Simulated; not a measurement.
Si2Ni under changes of volume

One of the cells (13.166 Å³/atom); the others are scaled copies at fixed shape and fractional positions:

```
Ni Si
1.0
     0.00000    2.70300    2.70300
     2.70300    0.00000    2.70300
     2.70300    2.70300    0.00000
Ni Si
1 2
Direct
  0.00000 0.00000 0.00000
  0.75000 0.75000 0.75000
  0.25000 0.25000 0.25000
```

```yaml
Program: an electronic-structure code
Functional: r2SCAN
Potentials_or_basis: all-electron LAPW, scalar-relativistic
Cutoff: 269 eV (chosen from the basis error)
Basis_error_allowed: 0.002 eV/atom
k_mesh: 9 × 9 × 9
Occupations: fermi-dirac, width 0.05 eV
Spin: collinear spin, ferromagnetic start
Starting_moments: "[1.0, 0.0, 0.0] μB"
```

```csv
volume (Å³/atom),energy over the lowest point (meV/atom),pressure (GPa)
12.376,?,?
12.639,5.34,5.0
12.902,0.06,1.6
13.166,0.00,-1.5
13.429,4.63,-4.2
13.692,13.56,-6.8
13.956,26.41,-9.0
```

**Question.** What does the run at 12.376 Å³/atom give?

**Answer.** Energy over the lowest point 16.63 meV/atom; pressure 9.0 GPa.

Worked out: A Birch-Murnaghan fit of order 3 (a polynomial in V^(-2/3)) to the other rows has its minimum at 13.04 Å³/atom with B0 = V·E''(V) = 149 GPa and B' = 3.8. It gives 16.34 meV/atom at 12.376 Å³/atom, against the run's 16.63, and -dE/dV = 8.6 GPa, against 9.0.

Energies are extrapolated to zero smearing.

Caveats: the starting moments weren't kept.

Run times: 7 timed runs behind this (r2SCAN single point; inputs of 3 atoms) took 12 to 18 s of wall time each (median 14 s), on 4 threads of AMD EPYC 7R43 (Zen 3). Launch command: `dft run input.yaml --threads 4 --pin off --max-ram 12288MiB --backend cpu --events-out ev --progress --plain --runs-dir out`. The hosts were shared, so the times are rough. The program was a development build.
